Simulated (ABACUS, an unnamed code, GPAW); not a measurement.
**GaGeTe: 3 runs at one level of theory**

```
CELL_PARAMETERS angstrom
2.03608 1.17553 12.00491
-2.03608 1.17553 12.00491
0.00000 -2.35107 12.00491
ATOMIC_POSITIONS crystal
Te 0.88637 0.88637 0.88637
Te 0.11363 0.11363 0.11363
Ge 0.67776 0.67776 0.67776
Ge 0.32224 0.32224 0.32224
Ga 0.74541 0.74541 0.74541
Ga 0.25459 0.25459 0.25459
```

The cell is a database's computed one, not the measured one.

Alike in all runs: task single point; functional PBEsol; k mesh 8 × 8 × 8; occupations fermi-dirac, width 0.05 eV; no spin polarisation; no spin-orbit coupling. Pressure is positive in compression and, in plane waves, holds the error of the finite cutoff.

```json
{"program and potentials": "unnamed code, all-electron LAPW, scalar-relativistic", "plane-wave cutoff (eV)": "-", "notes": "-", "pressure (GPa)": "-0.58"}
{"program and potentials": "ABACUS, PseudoDojo NC SR 0.4.1 PBEsol standard, plane waves", "plane-wave cutoff (eV)": "1129", "notes": "14.33 valence electrons an atom on average", "pressure (GPa)": "-0.51"}
{"program and potentials": "GPAW, PAW data sets generated for this functional", "plane-wave cutoff (eV)": "600", "notes": "4.33 valence electrons an atom on average", "pressure (GPa)": "-0.41"}
```

Force on atom 3 (Ge), eV/Å:

```tsv
program and potentials	x	y	z
unnamed code, all-electron LAPW, scalar-relativistic	0.000	0.000	-0.027
ABACUS, PseudoDojo NC SR 0.4.1 PBEsol standard, plane waves	0.000	0.000	-0.039
GPAW, PAW data sets generated for this functional	0.000	0.000	-0.067
```

The pressure spans -0.58 (unnamed code, all-electron LAPW, scalar-relativistic) to -0.41 GPa (GPAW, PAW data sets generated for this functional), with all-electron results at -0.58.

The functional is the same throughout but for its coding, so the spread measures potentials, basis and numerics; runs on potential files found faulty are left out.

Wall times with 6 atoms in the input: PBEsol single point in the unnamed code, 55 s on 4 threads of Intel Xeon Platinum 8375C (Ice Lake). The times give a sense of scale. The hosts were shared with other jobs. The unnamed code was a development build.
